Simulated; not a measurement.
H₆PbCNBr₃ (Pm) from a database of computed structures at its r2SCAN+rVV10 geometry, run at 2 levels of theory. (Simulation; no magnetic order is allowed.)

The PBE+SOC input:
```yaml
crystal:
  lattice:
    - [5.9332965919, 0.0, 0.1044001158]
    - [0.0, 5.8730947413, 0.0]
    - [0.0989894852, 0.0, 5.9867653973]
  atoms:
    - { symbol: H, position: [0.2195475583, 0.8579669941, 1.0286417177] }
    - { symbol: H, position: [0.0956443419, 0.0, 0.2365484291] }
    - { symbol: H, position: [0.814829751, 0.8476077942, -0.0105232194] }
    - { symbol: H, position: [0.9518444792, 0.0, 0.7656129522] }
    - { symbol: H, position: [0.814829751, 0.1523922058, -0.0105232194] }
    - { symbol: H, position: [0.2195475583, 0.1420330059, 1.0286417177] }
    - { symbol: Pb, position: [0.4808896729, 0.5, 0.4915515451] }
    - { symbol: C, position: [0.9097969419, 0.0, 0.9437115891] }
    - { symbol: Br, position: [0.4360960198, 0.5, 0.9875088858] }
    - { symbol: Br, position: [0.44163016, 0.0, 0.5333733119] }
    - { symbol: Br, position: [0.970122304, 0.5, 0.433735952] }
    - { symbol: "N", position: [0.1236554614, 0.0, 0.0668603383] }
kpoints:
  mp_grid: { grid: [4, 4, 4] }
  band_path:
    path:
      - [0.0, 0.0, 0.0]
      - [0.0, -0.5, 0.0]
      - [0.0, -0.5, -0.5]
      - [0.0, 0.0, -0.5]
      - [-0.5, 0.0, -0.5]
      - [-0.5, -0.5, -0.5]
      - [-0.5, -0.5, 0.0]
      - [-0.5, 0.0, 0.0]
      - [0.424479, 0.434896, -0.473958]
    npoints: 1
hamiltonian:
  xc: pbe
scf:
  occupations: { method: fixed }
  n_extra_bands: 14
magnetization:
  noncollinear: true
  spin_orbit: true
output:
  forces: true
  stress: true
  eigenvalues: true
```

Main results, then, where recorded, the levels near the gap in eV from the Fermi energy (columns number the bands from 0), one row a point of the path (Γ, Z, D, B, A, E, C₂, Y₂, (0.424, 0.435, -0.474)):
```
Crystal: 12 atoms, lattice volume = 208.559 Å³
Symmetry: 2 space group operations + 2 with time reversal
Magnetic group: BNS 6.19 (UNI 26)
```
```
Basis set: ecut = 420 eV, 4039 PW (Γ)
k-points: 30 of 64 (time reversal used)
SCF 1 converged in 9 iterations: F = -21031.847058 eV  dr2 = 4.70e-8
Free energy (F): -21031.847058 eV
Fermi energy:    2.509170 eV
--- Forces (eV/Å), atoms counted from 1 ---
  atom   1  H       0.18502    -0.27716    -0.06595
  atom   2  H     -0.01610      0.00000      0.30047
  atom   3  H     -0.11251    -0.15258      0.03839
  atom   4  H       0.02865      0.00000    -0.18794
  atom   5  H     -0.11251      0.15258      0.03839
  atom   6  H       0.18502      0.27716    -0.06595
  atom   7  Pb      0.03828      0.00000      0.00450
  atom   8  C       0.13282      0.00000      0.09205
  atom   9  Br    -0.02047      0.00000      0.00711
  atom  10  Br    -0.01864      0.00000    -0.00322
  atom  11  Br    -0.02131      0.00000    -0.00535
  atom  12  N     -0.26821      0.00000    -0.15248
--- Stress (GPa, compression-positive) ---
        1.545342       0.000000      -0.110385
        0.000000       1.763912       0.000000
       -0.110385       0.000000       1.914312
  P = ⅓ Tr σ = 1.7412 GPa (17.412 kbar)
```
```tsv
band_44	band_45	band_46	band_47	band_48	band_49	band_50	band_51	band_52	band_53	band_54	band_55
-1.699	-1.699	-1.554	-1.554	-1.387	-1.387	3.671	3.671	4.318	4.318	5.176	5.176
-1.690	-1.690	-1.471	-1.471	-1.055	-1.055	2.511	2.511	4.707	4.707	5.156	5.156
-1.646	-1.646	-1.497	-1.497	-0.586	-0.586	1.621	1.621	2.874	2.874	4.972	4.972
-1.717	-1.717	-1.524	-1.524	-1.155	-1.155	2.396	2.396	4.435	4.435	5.017	5.017
-1.741	-1.741	-1.254	-1.254	-0.615	-0.615	1.680	1.680	2.944	2.944	4.921	4.921
-1.351	-1.351	-1.189	-1.189	0.000	0.000	0.880	0.880	2.435	2.435	2.521	2.521
-1.694	-1.694	-1.262	-1.262	-0.357	-0.357	1.658	1.658	2.958	2.958	4.916	4.916
-1.720	-1.720	-1.529	-1.529	-0.988	-0.988	2.552	2.552	4.249	4.249	4.841	4.841
-1.394	-1.352	-1.229	-1.205	-0.221	-0.144	0.868	1.276	2.370	2.557	2.715	2.883
```

The PBE+SOC gap is indirect, 0.87 eV (E to k = (0.424, 0.435, -0.474)), below the direct gap of 0.88 eV at E. Least and direct gap differ so little that the kind isn't settled.

Q: Another run on the same cell gave
```
Basis set: ecut = 500 eV, 5281 PW (Γ)
k-points: 30 of 64 (time reversal used)
SCF 1 converged in 7 iterations: F = -21038.399211 eV  dr2 = 6.63e-8
Free energy (F): -21038.399211 eV
Fermi energy:    2.211599 eV
--- Forces (eV/Å), atoms counted from 1 ---
  atom   1  H     -0.02196      0.02941      0.00818
  atom   2  H       0.00839      0.00000    -0.04402
  atom   3  H       0.02658      0.04063    -0.01045
  atom   4  H     -0.00826      0.00000      0.04977
  atom   5  H       0.02658    -0.04063    -0.01045
  atom   6  H     -0.02196    -0.02941      0.00818
  atom   7  Pb      0.00427      0.00000      0.00166
  atom   8  C     -0.01237      0.00000    -0.00724
  atom   9  Br    -0.00016      0.00000    -0.00078
  atom  10  Br    -0.00131      0.00000    -0.00138
  atom  11  Br    -0.00616      0.00000      0.00135
  atom  12  N       0.00653      0.00000      0.00517
--- Stress (GPa, compression-positive) ---
        0.543809       0.000000       0.010451
        0.000000       0.525145       0.000000
        0.010451       0.000000       0.560190
  P = ⅓ Tr σ = 0.5430 GPa (5.430 kbar)
```
```tsv
band_22	band_23	band_24	band_25	band_26	band_27
-1.819	-1.688	-1.568	4.122	5.367	5.783
-1.763	-1.616	-1.143	3.272	5.225	5.617
-1.786	-1.607	-0.623	2.720	2.838	5.385
-1.791	-1.695	-1.236	3.086	4.920	5.691
-1.885	-1.333	-0.662	2.790	2.903	5.401
-1.377	-1.371	0.000	2.361	2.377	2.518
-1.821	-1.356	-0.402	2.846	2.876	5.311
-1.858	-1.673	-1.069	3.292	4.717	5.485
-1.409	-1.394	-0.160	2.283	2.569	2.871
```
Which level of theory and mesh gave it?

A: It is r2SCAN, on 4×4×4; the blocks that differ from the first input, but for the band path:
```yaml
hamiltonian:
  xc: r2scan
scf:
  occupations: { method: fixed }
  n_extra_bands: 7
```
(magnetization left out)
With r2SCAN the valence top lies at E and the conduction bottom at k = (0.424, 0.435, -0.474), 2.28 eV higher; the smallest vertical gap, at E, is 2.36 eV. The mean pressure at these positions is +0.54 GPa, compression counted positive.

Totals of different functionals, or with and without spin-orbit coupling, can't be compared.

Only the levels marked +SOC include spin-orbit coupling.

Run times: 5 timed runs behind this (inputs of 12 atoms) took 21 to 96 s of wall time each (median 39 s), on one NVIDIA H100 GPU, with 2 threads of AMD EPYC 7R13 (Zen 3). Of these: PBE band structure, 21 s; r2SCAN single point, 39 s; r2SCAN+rVV10 relaxation, 70 s. The times give a sense of scale, and aren't a controlled comparison. The hosts were shared, and the program was a development build.
